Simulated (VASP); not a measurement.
Crystal: BiTeI.

```
CELL_PARAMETERS angstrom
4.39569 0.00000 0.00000
-2.19784 3.80678 0.00000
0.00000 0.00000 7.22272
ATOMIC_POSITIONS crystal
Bi 0.00000 0.00000 0.92134
Te 0.66667 0.33333 0.68688
I 0.33333 0.66667 0.21109
```

The cell is a database's computed one.

| Quantity | Value |
| --- | --- |
| Program | VASP 6.6.1 |
| Task | relaxation of cell and atoms |
| Functional | PBE |
| Potentials or basis | VASP PAW PBE potentials, release 64 (Bi, Te, I) |
| Cutoff | 300 eV |
| k mesh | 5 × 5 × 2 |
| Occupations | gaussian, width 0.03 eV |
| Spin | no spin polarisation |

At the start: pressure 0.7 GPa; volume 40.29 Å³/atom.

Task: How do energy, volume and symmetry change on relaxing?

Result: Over 20 steps the energy falls by 2.7 meV/atom and the volume is 42.49 Å³/atom (+5.5 %); space group P3m1 (No. 156, to 0.05 Å).

Step by step:
```tsv
step	energy change (eV)	largest force (eV/Å)	pressure (GPa)	volume (Å³)
1	0.0000	0.1142	0.68	120.86
2	-0.0035	0.1319	-0.27	123.86
3	-0.0045	0.0542	0.02	122.88
4	-0.0048	0.0460	0.02	123.02
5	-0.0053	0.0374	0.01	123.46
6	-0.0053	0.0475	-0.01	124.34
7	-0.0054	0.0315	0.00	123.89
8	-0.0057	0.0239	0.01	124.05
9	-0.0063	0.0117	0.00	124.51
10	-0.0070	0.0596	0.01	125.43
11	-0.0075	0.0325	0.02	125.71
12	-0.0079	0.0241	0.05	126.28
13	-0.0079	0.0292	-0.06	126.93
14	-0.0079	0.0205	-0.01	126.65
15	-0.0080	0.0127	-0.01	126.73
16	-0.0080	0.0209	0.00	126.86
17	-0.0080	0.0197	0.01	126.95
18	-0.0081	0.0163	0.04	127.11
19	-0.0081	0.0128	0.02	127.27
20	-0.0081	0.0087	0.00	127.46
```

Final structure:
```xyz
3
Lattice="4.4293 0.0000 0.0000 -2.2146 3.8359 0.0000 0.0000 0.0000 7.5020" Properties=species:S:1:pos:R:3 pbc="T T T"
Bi    2.2146    3.8359    6.9230
Te    2.2146    1.2786    5.2221
I     0.0000    2.5572    1.5032
```

Caveat: the k mesh is coarse (spacing up to 0.43 Å⁻¹), so the values aren't converged; this functional lacks dispersion, which binds the layers, so the pressure and a relaxed spacing across them are unreliable.

The PBE cell relaxation behind this (3 atoms in its input) took 3.5 min of wall time on one MPI rank of Intel Xeon Platinum 8375C (Ice Lake). The command was `mpirun -np 1 vasp_std > vasp.out`. The host was shared with other jobs, which can slow a run.
